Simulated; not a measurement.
Input and command of a calculation (plane waves; scalar-relativistic PAW potentials unless the input names others):

```yaml
crystal:
  lattice:
    - [3.4361360411, 0.0, 0.0]
    - [-1.7180680205, 2.9757811024, 0.0]
    - [0.0, 0.0, 11.1050010225]
  atoms:
    - { symbol: Zr, position: [0.3333333333, 0.6666666667, 0.6422685669] }
    - { symbol: Zr, position: [0.6666666667, 0.3333333333, 0.3577314331] }
    - { symbol: H, position: [0.3333333333, 0.6666666667, 0.4250155983] }
    - { symbol: H, position: [0.6666666667, 0.3333333333, 0.5749844017] }
    - { symbol: Br, position: [0.3333333333, 0.6666666667, 0.1715953787] }
    - { symbol: Br, position: [0.6666666667, 0.3333333333, 0.8284046213] }
basis:
  ecutwfc: 420
kpoints:
  mp_grid: { grid: [12, 12, 4] }
hamiltonian:
  xc: pbesol
scf:
  occupations: { method: gaussian, width: 0.1 }
  max_iter: 2.5
output:
  forces: true
  eigenvalues: true
  stress: true
```

```bash
dft run input.yaml --threads 1 --pin off --max-ram 1331MiB --backend cpu --events-out ev --progress --plain --runs-dir out
```

Q: What will the program do with this input?

A: The program refuses it, because of a value of the wrong type (scf.max_iter: not typed → 2.5). Without that key it is accepted.

Abridged log:
```
Error: YAML parse error: error: line 21 column 13: invalid u64
  --> <input>:21:13
   |
19 | scf:
20 |   occupations: { method: gaussian, width: 0.1 }
21 |   max_iter: 2.5
   |             ^ invalid u64
22 | output:
23 |   forces: true
   |
```